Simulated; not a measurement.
## What moves the field gradients of ZnIn2S4?

Cell of run 1: a computed structure from the Materials Project (it need not be an observed phase).

Space group P6_3mc (No. 186); a = 3.9248, c = 25.3096 Å, γ = 120.00°.

| site | Wyckoff | site symmetry | x | y | z |
| --- | --- | --- | --- | --- | --- |
| Zn | 2a | 3m. | 0.0000 | 0.0000 | 0.4119 |
| In3 | 2b | 3m. | 0.3333 | 0.6667 | 0.0974 |
| In5 | 2b | 3m. | 0.6667 | 0.3333 | 0.2556 |
| S7 | 2b | 3m. | 0.6667 | 0.3333 | 0.4317 |
| S9 | 2b | 3m. | 0.3333 | 0.6667 | 0.1944 |
| S10 | 2a | 3m. | 0.0000 | 0.0000 | 0.3051 |
| S11 | 2a | 3m. | 0.0000 | 0.0000 | 0.5545 |

One atom of each set is listed.

All runs are DFT with the program (plane waves and PAW, scalar-relativistic unless spin–orbit coupling is named, Γ-centred meshes, Fermi–Dirac smearing where given) in this cell.

Run 1: PBE, gradients read without the response of the cores, atoms as given; 420 eV, 8×8×2 k-points, smearing 0.02 eV.
Run 2: r2SCAN, gradients read without the response of the cores, atoms as given; 500 eV, 8×8×2 k-points, smearing 0.02 eV.
Run 3: PBEsol, gradients read without the response of the cores, atoms as given; 420 eV, 8×8×2 k-points, smearing 0.02 eV; the PAW files are those made for PBE.

(1) What does each run give, and what moves the gradients most?

Results:

(1) 

```csv
run,S7 V_zz (η),S9 V_zz (η),S10 V_zz (η),S11 V_zz (η)
1,-8.02 (0.00),9.18 (0.00),-2.89 (0.00),-5.57 (0.00)
2,-7.51 (0.00),8.79 (0.00),-3.20 (0.00),-5.28 (0.00)
3,-7.90 (0.00),9.05 (0.00),-2.87 (0.00),-5.56 (0.00)
```

V_zz in 10²¹ V/m²; 4 of the 7 sets of like atoms are followed. Against run 1, the gradient tensors on these sites move by at most 0.51 in run 2 (S7), 0.13 in run 3 (S9).

Without spin–orbit coupling (the program notes it for In) the gradients can shift by some per cent, and by up to a factor of two, as the program warns. Semilocal functionals make gaps too small and can close them, so the real compound need not be a metal. In runs 1, 2 the gap is small for the k-mesh or the smearing, and small gradients can still move by 0.1 × 10²¹ V/m² or more. In run 3 there is no gap above 0.1 eV, so the gradients can move by 10 % or more with the k-mesh.

Cost: 3 timed runs behind this (inputs of 14 atoms) needed 40 to 64 s of wall time each, on one thread of Intel Xeon 6975P-C (Granite Rapids). Launch command: `dft run input.yaml --threads 1 --pin off --max-ram 3072MiB --backend cpu --events-out ev --progress --plain --runs-dir out`. The hosts were shared, and the program was a development build.
